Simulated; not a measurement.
**CuPt: do energies and stresses tell the same story?**

These are results of DFT r2SCAN, scalar-relativistic, plane waves, PAW, not measurements.

Cutoff 500 eV; k points 18×18×18 on the computed 2-atom cell (Γ-centred); Gaussian smearing, width 0.10 eV; no spin polarisation.

Relaxed cell: R-3m, a = 2.720 Å, b = 2.720 Å, c = 12.756 Å, α = 90.00°, β = 90.00°, γ = 120.00°, 2 atoms in the primitive cell. Whether it is the stable form of this composition wasn't checked.

Energies at zero smearing and pressures from the stress tensor, at volumes with shape and atoms relaxed:
```csv
V (Å³/atom),E − E(first) (meV/atom),P (GPa)
11.983,0.00,38.71
12.392,-82.21,26.19
12.800,-135.28,15.79
13.209,-164.15,7.16
13.617,-172.97,0.00
14.026,-165.13,-5.94
14.434,-143.52,-10.84
14.979,-97.36,-16.07
```

Task: Check P = −dE/dV between neighbouring volumes, and get the bulk modulus from the pressures alone.

Result: With 1 eV/Å³ = 160.2 GPa:
```
middle V (Å³/atom)  −ΔE/ΔV (GPa) mean P (GPa)
            12.187        32.241        32.447
            12.596        20.814        20.987
            13.004        11.324        11.475
            13.413         3.456         3.578
            13.822        -3.073        -2.972
            14.230        -8.477        -8.392
            14.707       -13.575       -13.458
```

The two differ by 0.21 GPa at most. The mean of two end pressures misses the average over a step by about ΔV² P″/12, up to 0.19 GPa here; with that taken off 0.02 GPa remains. Around V = 13.617 Å³/atom, the two neighbours give B = −V ΔP/ΔV = 13.617 × 13.10 / 0.817 = 218.3 GPa, against B0 = 216.8 GPa from the Birch–Murnaghan fit of the energies.

Spin–orbit coupling is left out, which can shift energies with elements as heavy as these.

Cost: 9 runs of about 12 core-minutes in all, on Intel Xeon 6975P-C (Granite Rapids) (shared hosts).